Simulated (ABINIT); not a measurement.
Runs of ABINIT 10.8.3 (patched build) on YbS. Symmetry: Fm-3m, No. 225, cubic system. The conventional cell has a = 5.677 Å, b = 5.677 Å, c = 5.677 Å, α = 90.00°, β = 90.00°, γ = 90.00°. Around Yb (site symmetry m-3m) lie 6 S at 2.84 Å. Around S (site symmetry m-3m) lie 6 Yb at 2.84 Å. 

```tsv
level	potentials or basis	k mesh	cutoff (eV)	fine-grid cutoff	mesh quality	gap on the mesh (eV)	pressure (GPa)	moment (μB)
LDA	JTH PAW LDA v2.0	5 × 5 × 5	680	1278.94 eV	coarse	none	(a)	0.00
PBEsol	JTH PAW PBE v2.0	6 × 6 × 6	544	1088.46 eV	not flagged	none	-5.9	0.00
LDA	JTH PAW LDA v2.0	3 × 3 × 3	680	1278.94 eV	coarse	none	-8.0	(b)
LDA	JTH PAW LDA v2.0	6 × 6 × 6	680	1278.94 eV	not flagged	none	-8.2	0.00
PBEsol	JTH PAW PBE v2.0	3 × 3 × 3	544	1088.46 eV	coarse	none	-5.9	0.22
PBEsol	JTH PAW PBE v2.0	5 × 5 × 5	544	1088.46 eV	coarse	none	-5.9	0.00
```

Alike in all rows: task single point; spin collinear, ferromagnetic start; cell as given; smearing fermi-dirac 0.05 eV.

Question: Fill in the values left out.

Answer: (a) -8.1; (b) 0.02.

Caveats: some runs use coarse meshes; small starting moments can end in a higher magnetic state in this program; spin-orbit coupling is left out, which moves the levels of the heavy elements; without U or exact exchange the f levels are misplaced, which can close gaps and shift moments and volumes; the PAW data sets were made with another functional, which shifts forces and pressure a little (some runs).

A k mesh can miss the band edges, and the runs leave out spin-orbit coupling on Yb.

A gap of «none» marks a metal or a gap under the smearing width.

Runs at the PBE level aren't shown here.

Wall-clock times with 2 atoms in the input: LDA single point (3 runs), 38 to 91 s each; PBEsol single point (3 runs), 71 s to 2 min each. They ran on one thread of Arm Neoverse V1. Launch command: `abinit run.abi > log 2>&1`. Each time covers all that its run computed. The hosts were shared, so the times are rough.
